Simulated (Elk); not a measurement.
## Bands of PrO

```
Pr O
1.0
     0.00000    2.53937    2.53937
     2.53937    0.00000    2.53937
     2.53937    2.53937    0.00000
Pr O
1 1
Direct
  0.00000 0.00000 0.00000
  0.50000 0.50000 0.50000
```

Atom numbers follow the list: Pr1, O2.

The cell is the one relaxed in the Materials Project (mp-11344), not relaxed further here; entries there can be hypothetical.

Semilocal functionals without a Hubbard term describe localised f shells poorly; where the shell is localised, the real material differs.

Runs of this kind can end on a higher state of the open shell or of the magnetic order, so this needn't be the ground state of the method.

No spin–orbit coupling, which matters for the heavy atoms here.

Level of theory: DFT, PBE, all-electron APW+lo, Dirac cores, scalar-relativistic bands (Elk 11.2.3 with local patches).

Sampling and basis: a Γ-centred 11×11×11 k mesh, Fermi–Dirac smearing of 0.0544 eV, R·Kmax = 8 on the mean sphere radius, lmax = 10, spin-polarised from start moments Pr1 up, ending with a cell moment of 2.42 μB; no run of a second program bears this one out, and levels, gaps and moments can depend on Elk's basis and start.

Points in fractions of the reciprocal vectors of this cell: Γ (0, 0, 0), X (0.5, 0, 0.5), U (0.625, 0.25, 0.625), K (0.375, 0.375, 0.75), L (0.5, 0.5, 0.5), W (0.5, 0.25, 0.75). The path joins them by straight lines in the order Γ–X–U–K–Γ–L–W–X; legs that retrace an earlier one aren't tabulated. Energies are in eV from the Fermi level.

Problem. Metal or insulator at this level of theory?

Solution. No gap opens: metallic or semimetallic.

Problem. Tabulate bands 7 to 13 of the spin-up channel, counted from the lowest band of the run, along the path.

Solution. 
```tsv
k (1/Å)	point	band 7	band 8	band 9	band 10	band 11	band 12	band 13
0.00	Γ	-4.44	-4.44	-0.11	0.16	0.20	0.21	0.39
0.18		-4.45	-4.45	-0.22	0.11	0.12	0.16	0.68
0.35		-4.46	-4.46	-0.56	0.02	0.02	0.09	0.62
0.53		-4.44	-4.43	-1.03	-0.03	-0.02	0.01	0.46
0.71		-4.37	-4.37	-1.50	-0.09	-0.02	-0.02	0.35
0.88		-4.28	-4.28	-1.87	-0.15	-0.01	-0.01	0.29
1.06		-4.21	-4.20	-2.11	-0.19	0.01	0.01	0.28
1.24	X	-4.18	-3.93	-2.19	-0.21	0.01	0.02	0.29
1.38		-4.27	-3.95	-2.01	-0.21	0.02	0.02	0.28
1.53		-4.51	-4.02	-1.53	-0.21	0.03	0.03	0.25
1.67	U	-4.83	-4.12	-0.93	-0.22	0.05	0.07	0.20
1.83		-4.75	-4.20	-0.71	-0.24	0.05	0.09	0.19
1.98		-4.56	-4.36	-0.48	-0.31	0.05	0.10	0.19
2.13		-4.56	-4.36	-0.47	-0.33	0.05	0.11	0.19
2.28		-4.75	-4.20	-0.70	-0.25	0.04	0.10	0.19
2.43	K	-4.83	-4.12	-0.92	-0.23	0.02	0.09	0.21
2.60		-5.19	-4.26	-0.44	-0.24	0.05	0.10	0.20
2.76		-5.45	-4.39	-0.28	-0.24	-0.09	0.11	0.30
2.92		-5.54	-4.47	-0.31	-0.21	-0.20	0.13	0.39
3.09		-5.45	-4.51	-0.45	-0.18	-0.16	0.14	0.47
3.25		-5.20	-4.50	-0.48	-0.12	-0.10	0.16	0.55
3.42		-4.86	-4.48	-0.37	-0.03	0.00	0.18	0.64
3.58		-4.56	-4.45	-0.20	0.09	0.13	0.19	0.63
3.74	Γ	-4.44	-4.44	-0.11	0.16	0.20	0.21	0.39
3.92		-4.54	-4.54	-0.21	0.07	0.12	0.20	0.63
4.10		-4.80	-4.80	-0.36	-0.07	-0.02	0.20	0.60
4.28		-5.12	-5.12	-0.37	-0.17	-0.11	0.20	0.56
4.46		-5.41	-5.41	-0.27	-0.20	-0.17	0.20	0.51
4.64		-5.61	-5.61	-0.27	-0.20	-0.04	0.20	0.48
4.82	L	-5.68	-5.67	-0.28	-0.21	0.03	0.21	0.47
4.96		-5.62	-5.58	-0.28	-0.22	0.03	0.19	0.44
5.11		-5.44	-5.32	-0.30	-0.23	0.03	0.15	0.37
5.25		-5.08	-4.96	-0.33	-0.27	0.05	0.10	0.29
5.40		-4.66	-4.59	-0.38	-0.33	0.06	0.09	0.22
5.54		-4.33	-4.32	-0.42	-0.40	0.05	0.12	0.16
5.69	W	-4.21	-4.21	-0.43	-0.42	0.05	0.12	0.14
5.85		-4.27	-4.12	-0.85	-0.27	0.05	0.06	0.21
6.00		-4.26	-4.02	-1.47	-0.22	0.02	0.04	0.25
6.15		-4.21	-3.95	-1.99	-0.21	0.02	0.02	0.28
6.31	X	-4.18	-3.93	-2.19	-0.21	0.01	0.02	0.29
```

Timing: the Elk run behind this (2 atoms in its input) took 5.1 min on one thread (processor not recorded).
